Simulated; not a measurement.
Structure: SO6I2 (C2/c) from a database structure, at its r2SCAN+rVV10 minimum. It is monoclinic, C2/c (No. 15); a = 15.199 Å, b = 4.680 Å, c = 9.828 Å, β = 125.2° in the conventional setting, 15.87 Å³ an atom. S has 4 O at 1.48–1.49 Å; I has 4 O at 1.97–2.41 Å; O has 1 S at 1.48 Å and 1 I at 2.41 Å; O has 1 S at 1.49 Å and 1 I at 2.37 Å; O has 2 I at 1.97–1.99 Å.

```cif
data_structure
_symmetry_space_group_name_H-M 'C2/c'
_symmetry_Int_Tables_number 15
_cell_length_a 15.1991
_cell_length_b 4.6797
_cell_length_c 9.8276
_cell_angle_alpha 90.000
_cell_angle_beta 125.177
_cell_angle_gamma 90.000
_cell_volume 571.35
loop_
_atom_site_label
_atom_site_type_symbol
_atom_site_symmetry_multiplicity
_atom_site_Wyckoff_symbol
_atom_site_fract_x
_atom_site_fract_y
_atom_site_fract_z
_atom_site_occupancy
S1 S 4 e 0.00000 0.81462 0.25000 1
I1 I 8 f 0.83648 0.28982 0.24691 1
O1 O 8 f 0.97859 0.63831 0.35290 1
O2 O 8 f 0.90531 0.99730 0.13130 1
O3 O 8 f 0.21583 0.49005 0.64165 1
```

The questions ask for values computed with an electronic-structure code on this geometry. Spin-unpolarised throughout; all numbers are computed.

(1) What gap does PBE give, and where are the band edges?

(2) Estimate the gap with r2SCAN on 6×6×4.

(3) Estimate the gap with HSE06 on 4×4×2.

## Answers

(1) PBE gives an indirect gap of 1.90 eV, from Y₂ to Γ; the least direct gap is 2.06 eV at Γ–C (0.10 of the way from Γ).

(2) With r2SCAN the valence top lies at Y₂ and the conduction bottom at Γ, 2.23 eV higher; the smallest vertical gap, at Γ–C (0.10 of the way from Γ), is 2.37 eV. The gap differs by +0.33 eV from PBE's.

(3) HSE06 gives an indirect gap of 3.09 eV, from Y₂ to Γ; the least direct gap is 3.23 eV at Γ–C (0.10 of the way from Γ). The gap differs by +1.19 eV from PBE's.

No spin-orbit coupling is included; it can move band edges with weight on the heavy atoms by tenths of an eV.

The meshes of the hybrids are coarse, so their gaps aren't converged to the digits shown.

Time and hardware: 5 timed runs behind this (inputs of 18 atoms) took 7 to 85 s of wall time each (median 45 s), on one NVIDIA H100 GPU, with 4 threads of AMD EPYC 7R13 (Zen 3). Of these: PBE band structure, 7 s; r2SCAN single point, 8.4 s; r2SCAN+rVV10 relaxation, 54 s; HSE06 single point, 85 s. The times give a sense of scale, and aren't a controlled comparison. The hosts were shared with other jobs. The program was a development build.
